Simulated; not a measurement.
# FeAgO2 (R-3m): bands and what follows from them

Aim: the bands of FeAgO2 (R-3m) near the Fermi level, with what follows from them: effective masses and transport coefficients.

Method: DFT PBE+U (U_eff = 4 eV on Fe 3d), scalar-relativistic, plane waves, PAW.

2 further runs of the same task are left out: 2 set aside as unsound or not needed.

## (1) The system as given

It takes space group R-3m (No. 166, trigonal). The conventional cell has a = 3.039 Å, b = 3.039 Å, c = 18.590 Å, α = 90.00°, β = 90.00°, γ = 120.00°. Fe (site symmetry -3m) is surrounded by 6 O at 2.04 Å. Ag (site symmetry -3m) has 2 O at 2.07 Å as nearest neighbours. O (site symmetry 3m) has 3 Fe at 2.04 Å and 1 Ag at 2.07 Å as nearest neighbours.

As a file:

```cif
data_structure
_symmetry_space_group_name_H-M 'P 1'
_symmetry_Int_Tables_number 1
_cell_length_a 6.4403
_cell_length_b 6.4403
_cell_length_c 6.4403
_cell_angle_alpha 27.295
_cell_angle_beta 27.295
_cell_angle_gamma 27.295
_cell_volume 49.57
loop_
_atom_site_label
_atom_site_type_symbol
_atom_site_fract_x
_atom_site_fract_y
_atom_site_fract_z
_atom_site_occupancy
Fe1 Fe 0.50000 0.50000 0.50000 1
Ag1 Ag 0.00000 0.00000 0.00000 1
O1 O 0.11120 0.11120 0.11120 1
O2 O 0.88880 0.88880 0.88880 1
```

The cell is the deposited one, not relaxed. At PBE+U (U_eff = 4 eV on Fe 3d), an earlier run found 6.65 GPa for this cell of 12.391 Å³/atom (10×10×10 mesh), gap on the mesh 0.92 eV, moments in the atoms' spheres Fe 3.94; O 0.29 μB. The cell is compressed at this level.

## (2) Bands on a fine mesh

File input.yaml:

```yaml
crystal:
  lattice:
    - [1.5195507533, 0.8773130365, 6.1966711339]
    - [-1.5195507533, 0.8773130365, 6.1966711339]
    - [0.0, -1.754626073, 6.1966711339]
  atoms:
    - { symbol: Fe, position: [0.5, 0.5, 0.5], spin: 4.33 }
    - { symbol: Ag, position: [0.0, 0.0, 0.0] }
    - { symbol: O, position: [0.1112, 0.1112, 0.1112] }
    - { symbol: O, position: [0.8888, 0.8888, 0.8888] }
basis:
  ecutwfc: 420
  ecutrho_ratio: 4
kpoints:
  mp_grid: { grid: [10, 10, 10] }
hamiltonian:
  xc: pbe
  hubbard: { sites: [{ species: Fe, l: d, u_eff: 4.0 }] }
scf:
  occupations: { method: gaussian, width: 0.05 }
  lower_state_search: "off"
output:
  forces: true
  stress: true
  eigenvalues: true
  populations: true
  hubbard: { sites: [{ species: Fe, l: d }] }
  eigenstates:
    nscf_kmesh: { grid: [18, 18, 18] }
    de_dk: true
    e_range: [-2.5, 3.415765335405]
  write_density: true
  write_potential: true
  elf: true
  volumetric_format: npy
magnetization:
  spin_polarized: true
checkpoint:
  read: start.run
  write: ck
  compress: false
  write_wavefunctions: false
  write_every: 100000
```

It reads its starting density from start.run, saved by an earlier run on this cell.

Run with:

```bash
dft run input.yaml --threads 4 --pin off --max-ram 9216MiB --backend cpu --events-out ev --progress --plain --runs-dir out
```

Log:

```text
Warning: checkpoint.read: spin seed differs: saved 576a0d1f09c6…, current 9e82ca2085f1…; the loaded state replaces the seed-built initial guess (but the starting_ns of a DFT+U solve that opens without the state's occupation matrices), so the run may converge into the producing seed's basin, or, where the symmetry group that follows from this deck's starting moments and starting_ns does not hold the saved magnetisation, lose that magnetisation at its first build. Where atoms have moved since the state was saved, this difference can also decide whether moments are moved with them. A self-consistent run of this deck without the state starts from its starting moments and, under a DFT+U term, its starting_ns
Warning: checkpoint.read: basis.fft_grid_basis: the saved state records [[1, 0, -1], [0, 1, -1], [0, 0, 1]]; without it this run's FFT boxes would lie on [[1, -1, 0], [0, 1, 0], [0, -1, 1]]; this run lays them on the saved basis, on which the saved density and orbitals are stored
Warning: RAYON_NUM_THREADS=4 ignored (pool sized by the plan → 4); use --threads N
Fe: projections on atomic orbitals take those of the free atom [Ne] 3s2 3p6 3d6 4s2, of charge +0.00 (hamiltonian.pseudopotentials.projection_atoms); the dataset's partial waves leave at most 1.1e-6 of an orbital's norm unspanned inside its sphere
Ag: projections on atomic orbitals take those of the free atom [Ar 3d10] 4s2 4p6 4d10 5s1, of charge +0.00 (hamiltonian.pseudopotentials.projection_atoms); the dataset's partial waves leave at most 1.2e-5 of an orbital's norm unspanned inside its sphere
O: projections on atomic orbitals take those of the free atom [He] 2s2 2p4, of charge +0.00 (hamiltonian.pseudopotentials.projection_atoms); the dataset's partial waves leave at most 1.9e-8 of an orbital's norm unspanned inside its sphere
Engine: dft, x86_64-unknown-linux-gnu
Pseudopotentials: kind: paw
Pseudopotential: Fe, paw, valence charge 16, recommended cutoff 420 eV (normal), Fe.paw
Pseudopotential: Ag, paw, valence charge 19, recommended cutoff 420 eV (normal), Ag.paw
Pseudopotential: O, paw, valence charge 6, recommended cutoff 420 eV (normal), O.paw
Functional definition: PBE
  parameter kappa = 0.804
  parameter beta = 0.06672455060314922
  exchange = pbe_x(kappa = kappa, mu = beta*pi^2/3)
  correlation = pbe_c(beta = beta)
Crystal: 4 atoms, lattice volume = 49.565 Å³
Basis set: ecut = 420 eV, 951 PW (Γ), FFT grids on a1−a3, a2−a3, a3, exchange–correlation on 48×48×90 points (8 copies of the dense FFT grid, shifted against one another)
Bands: 31, of which v1, the nominal top of the filled ones, is band 24 counted from 1 (23 counted from 0)
Symmetry: 12 space group operations
Space group: R-3m (ITA 166), of the structure as read, at distance tolerance 3.7e-5 Å
Magnetic group: BNS 166.97 (UNI 1327), of the structure as read, at distance tolerance 3.7e-5 Å
k-points: 116 of 1000
Non-local potential: Fe, projectors of the file, l = 0: 3, l = 1: 2, l = 2: 3, l = 3: 1
Non-local potential: Ag, projectors of the file, l = 0: 3, l = 1: 2, l = 2: 2, l = 3: 1
Non-local potential: O, projectors of the file, l = 0: 2, l = 1: 2, l = 2: 1
PAW form: soft (Blöchl's): semilocal exchange-correlation on the pseudo side does not see the compensation charge
PAW one-centre angular grid: Fe, 590 points (default); XC on 64 Gauss nodes
PAW one-centre angular grid: Ag, 590 points (default); XC on 64 Gauss nodes
PAW one-centre angular grid: O, 110 points (default); XC on 64 Gauss nodes
Initial density: read from a saved state, or passed on in memory by an earlier SCF of this step, an earlier step, the calling program or the single point that the run made first
Stability of the state it starts from, as read at its close in the collinear treatment: not read negative (Ritz values of 1 − χ₀K, real part plus size of imaginary part, from 0.77 to 3.4, by its mixing steps under the symmetry group of the SCF that read it); its run was given moments
Starting moments: Σ|m| = 4.33 μB on 1 of 4 sites; this step starts from the density that it was given
Initial wavefunctions: pseudopotential atomic-orbital guess
Functional: x = pbe(κ = 0.804, μ = 0.2195149727645171), c = pbe(β = 0.06672455060314922)
iter 1 solved again at ethr=5.06e-8 eV; its pass at ethr=3.10e-3 eV (dr2=2.38e-5 eV) is discarded
SCF iter   1: F=—  HF=-13202.576154 eV  |F-HF|=—  |Δ(HF+E_count)|=         —  Δρ=4.22e-6 (↑4.22e-6 ↓3.33e-6)  dr2=1.05e-8  dr2_m=3.55e-9  M=5.000 μB ∫|m|=5.001 μB  β_m=0.30  ethr=5.06e-8  ⟨swp⟩=3.0  Hψ=44957  notcnv=0
preconditioner: auto → none  [insulator: Δε(μ)=0.916 eV  Ē_g=12.314 eV  σ=0.050 eV  W_gap=1.00  n_scr=16 (ndim 8)  ℏωp=29.4 eV  f_vac=0.018  D(μ)=0.00/eV (n_scr^D=0)  ε∞_Penn≈6.7]
SCF iter   2: F=—  HF=-13202.576144 eV  |F-HF|=—  |Δ(HF+E_count)|=   1.04e-5  Δρ=2.41e-6 (↑2.41e-6 ↓2.15e-6)  dr2=1.56e-9  dr2_m=1.86e-9  M=5.000 μB ∫|m|=5.001 μB  β_m=0.35  ethr=2.24e-11  ⟨swp⟩=2.0  Hψ=12628  notcnv=0
SCF iter   3: F=—  HF=-13202.576144 eV  |F-HF|=—  |Δ(HF+E_count)|=  6.29e-10  Δρ=1.98e-6 (↑1.58e-6 ↓1.98e-6)  dr2=6.79e-10  dr2_m=1.19e-9  M=5.000 μB ∫|m|=5.001 μB  β_m=0.47  ethr=3.31e-12  ⟨swp⟩=2.0  Hψ=9657  notcnv=0
SCF iter   4: F=—  HF=-13202.576144 eV  |F-HF|=—  |Δ(HF+E_count)|=   1.00e-9  Δρ=1.12e-6 (↑1.08e-6 ↓1.12e-6)  dr2=1.21e-9  dr2_m=2.33e-10  M=5.000 μB ∫|m|=5.001 μB  β_m=0.41  ethr=1.44e-12  ⟨swp⟩=2.0  Hψ=12437  notcnv=0
SCF iter   5: F=—  HF=-13202.576144 eV  |F-HF|=—  |Δ(HF+E_count)|=  5.46e-12  Δρ=5.00e-7 (↑2.43e-7 ↓5.00e-7)  dr2=7.51e-11  dr2_m=4.91e-11  M=5.000 μB ∫|m|=5.001 μB  β_m=0.47  ethr=1.44e-12  ⟨swp⟩=2.0  Hψ=10536  notcnv=0
SCF iter   6: F=-13202.576144 eV  HF=-13202.576144 eV  |F-HF|=1.82e-12  |Δ(HF+E_count)|=  2.00e-11  Δρ=1.23e-7 (↑1.05e-7 ↓1.23e-7)  dr2=3.78e-12  dr2_m=3.55e-12  M=5.000 μB ∫|m|=5.001 μB  ethr=1.00e-12  ⟨swp⟩=4.0  Hψ=29091  notcnv=0
SCF 1 converged in 6 iterations: F = -13202.576144 eV  dr2 = 3.78e-12
NSCF: frozen V_eff on 580 k-points
SCF converged after 6 iterations
Magnetization: 5.0000 μB (26.0000 up, 21.0000 down)
Absolute magnetization: 5.0007 μB (∫|ρ↑−ρ↓|, with the PAW one-centre terms)
Spin contamination: 0.0044 ħ² per cell (⟨S²⟩ above its minimum at these occupations)
Per-site moments (μB) at R_I (Å): [(3.936598027329397, 0.8395093187460118), (0.04078016440775678, 0.8527239147359774), (0.2924015958827493, 0.8395093187460118), (0.2924015958827494, 0.8395093187460123)]
Free energy (F): -13202.576144 eV
Harris-Foulkes:  -13202.576144 eV  (|F-HF|=1.82e-12)
Internal energy: -13202.576144 eV  (E = F + TS)
E sigma→0 (E₀):  -13202.576144 eV
Fermi energy:    12.298610 eV
--- Per-component energies (eV) ---
  E_band       = -649.028439
  E_kinetic    = 1211.007007
  E_local      = -5783.110120  (includes V_loc(G=0)·N_el)
  E_nonlocal   = 403.303239
  E_hartree    = 2438.908720
  E_xc         = -445.896200
  E_vxc        = -569.060933  (∫ρ·V_xc dr)
  E_hubbard    = 1.306032  (on-site DFT+U / exact-exchange correction)
  E_vhub       = -9.010028  (the Hubbard potential's part of the band-sum identity)
  E_paw        = -5584.850741  (= ΣΔE_a)
  E_vpaw       = -779.980684  (= ΣTr[D̂ρ^β])
  E_aug_tail   = 0.005672  (compensation charges beyond the density's cutoff)
  E_ewald      = -5443.249753
  E_smearing   = -0.000000  (= −TS)
  E_closure    = 0.000000  (closes the sum)
  Σ components = -13202.576144   (vs F -13202.576144, Δ=0.00e0)
--- Forces (eV/Å), atoms counted from 1 ---
  atom   1  Fe     0.00000000     0.00000000     0.00000000
  atom   2  Ag     0.00000000     0.00000000    -0.00000000
  atom   3  O      0.00000000     0.00000000    -0.05734451
  atom   4  O      0.00000000    -0.00000000     0.05734451
  max |Σ_I F_I| component: 6.94e-18 eV/Å
--- Stress (GPa, compression-positive) ---
        6.128332       0.000000       0.000000
        0.000000       6.128332       0.000000
        0.000000       0.000000       7.684062
  P = ⅓ Tr σ = 6.6469 GPa (66.469 kbar)
--- Band table (eV; the first three rows and the last of 232) ---
  k-point 0 ↑: bands = ["-79.9253", "-79.2631", "-45.9468", "-45.8401", "-45.8401", "-42.8094", "-42.6947", "-42.6947", "-7.6508", "-6.2025", "3.0980", "3.6847", "3.6847", "4.9449", "4.9449", "6.3503", "7.2937", "8.2050", "8.2050", "8.6472", "8.6744", "8.6744", "9.5945", "9.5945", "11.5708", "11.5708", "13.1955", "17.4960", "18.8685", "22.8169", "27.1804"]
  k-point 1 ↑: bands = ["-79.9249", "-79.2626", "-45.9463", "-45.8439", "-45.8410", "-42.8087", "-42.7011", "-42.6964", "-7.5629", "-6.2225", "3.2085", "3.6916", "3.7589", "4.8948", "4.9094", "6.3193", "7.4665", "8.1547", "8.3115", "8.4679", "8.5898", "8.8092", "9.2671", "9.6389", "11.2921", "11.4896", "13.4486", "17.8816", "19.1059", "23.1304", "26.2166"]
  k-point 2 ↑: bands = ["-79.9240", "-79.2613", "-45.9450", "-45.8538", "-45.8434", "-42.8069", "-42.7180", "-42.7007", "-7.3235", "-6.2744", "3.4916", "3.7427", "3.9415", "4.7501", "4.8530", "6.2162", "7.6806", "8.0166", "8.2650", "8.3672", "8.6059", "8.6277", "9.1989", "9.7064", "10.6816", "11.3051", "13.9111", "18.7711", "19.7545", "23.9187", "24.4958"]
  k-point 115 ↓: bands = ["-79.2266", "-74.9414", "-42.7603", "-42.6641", "-42.6641", "-41.0527", "-40.9836", "-40.9836", "-7.0035", "-5.8753", "6.2866", "6.7439", "7.2530", "7.7659", "7.7659", "8.2391", "8.2391", "8.4633", "8.4633", "10.7769", "10.7769", "12.9575", "12.9575", "13.6604", "14.7145", "14.7145", "15.1126", "16.4426", "20.2402", "23.0257", "28.3208"]
Occupation matrices written to <dir>
--- Löwdin populations: 4 sites ---
  site symbol       q [e]    m [muB]
     0     Fe     14.3826     4.1001
     1     Ag     18.4534     0.0609
     2      O      6.9715     0.4042
     3      O      6.9715     0.4042
  spilling = 0.004702 (of n_electrons = 47.000000)
--- Occupation matrices: 1 shell (run DFT+U table (all-electron-ortho-atomic); ε = 7.89e-5) ---
  Fe0 d_3D: site group D3d (-3m)
  Fe0 d_3D up     Tr n = 4.9802  λ = 0.993 0.993 0.997 0.998 0.998  [2× xz 0.27 Eg(1.00) | z2 1.00 A1g(1.00) | 2× x2-y2 0.27 Eg(1.00)]
  Fe0 d_3D dn     Tr n = 0.8309  λ = 0.064 0.084 0.084 0.300 0.300  [z2 1.00 A1g(1.00) | 2× x2-y2 0.30 Eg(1.00) | 2× xz 0.30 Eg(1.00)]
  Tr n, λ and their labels are of the run-group-symmetrised matrices; stabiliser: 12 of 24 elements of G0×{1,Θ} (closed), max defect 1.7e-15 at τ = 1.7e-5
--- Fermi surface from the table of eigenstates not read: on its mesh, or on one of the eight of every second point, the electrons fill whole bands (an insulator's do; a metal wants a denser output.eigenstates.nscf_kmesh) ---
```

It took 10 s on 4 threads of AMD EPYC 9R45 (Zen 5), shared host; peak memory 1.5 GiB.

Read off: volume 12.391 Å³/atom, pressure 6.65 GPa, gap on the mesh 0.92 eV, moments in the atoms' spheres Fe 3.94; O 0.29 μB.

Axes a, b and c in the maps are those of this run's conventional cell (a, b, c = 3.039, 3.039, 18.590 Å).

Density in a lattice plane of the grid's cell (edges 3.04 and 18.59 Å, at 0.000 of the third edge), which holds Fe and Ag and O.

Values in e/Å³, 12 rows by 6 columns:
```
 2.80  1.08  0.18  0.06  0.18  1.08
 0.29  0.24  0.31  0.56  0.31  0.24
 0.03  0.06  0.18  0.29  0.18  0.06
 0.11  0.18  0.61  1.27  0.61  0.18
 0.06  0.08  0.17  0.27  0.17  0.08
33.31  7.86  0.34  0.19  0.34  7.86
 0.06  0.08  0.17  0.27  0.17  0.08
 0.11  0.18  0.61  1.27  0.61  0.18
 0.03  0.06  0.18  0.29  0.18  0.06
 0.29  0.24  0.31  0.56  0.31  0.24
 2.80  1.08  0.18  0.06  0.18  1.08
21.12  8.55  0.67  0.15  0.67  8.55
```
Columns run along the first of these edges and rows up along the second, over one cell in 6 and 12 even steps from the bottom left corner. Atoms in the plane (fractional): Fe at (0.00, 0.50), Ag at (0.00, 0.00), O at (0.00, 0.11), O at (0.00, 0.89).

ELF in the same plane.

Ten even steps from '0' (0.01) to '9' (0.88):
```
111011
595059
861116
002320
003530
011211
112321
001110
114741
960006
114741
001110
112321
011211
003530
002320
861116
595059
111011
963136
```
Columns run along the first of these edges and rows up along the second, over one cell in 6 and 20 even steps from the bottom left corner. Atoms in the plane (fractional): Fe at (0.00, 0.50), Ag at (0.00, 0.00), O at (0.00, 0.11), O at (0.00, 0.89).

Both are smooth fields of the valence electrons: close to the nuclei they are not physical.

Spin density (up less down) in a lattice plane of the grid's cell (edges 3.04 and 18.59 Å, at 0.000 of the third edge), which holds Fe and Ag and O.

Ten even steps from '0' (0.00 e/Å³) to '9' (10.40 e/Å³):
```
000000
000000
000000
000000
000000
000000
000000
000000
000000
920002
000000
000000
000000
000000
000000
000000
000000
000000
000000
000000
```
Columns run along the first of these edges and rows up along the second, over one cell in 6 and 20 even steps from the bottom left corner. Atoms in the plane (fractional): Fe at (0.00, 0.50), Ag at (0.00, 0.00), O at (0.00, 0.11), O at (0.00, 0.89).

Outside the cores ELF peaks at 0.84 in the shell around O, 0.6 Å from O; 0.84 on the O–Fe line, 0.7 Å from O.

(Continued in part 2 of 2.)
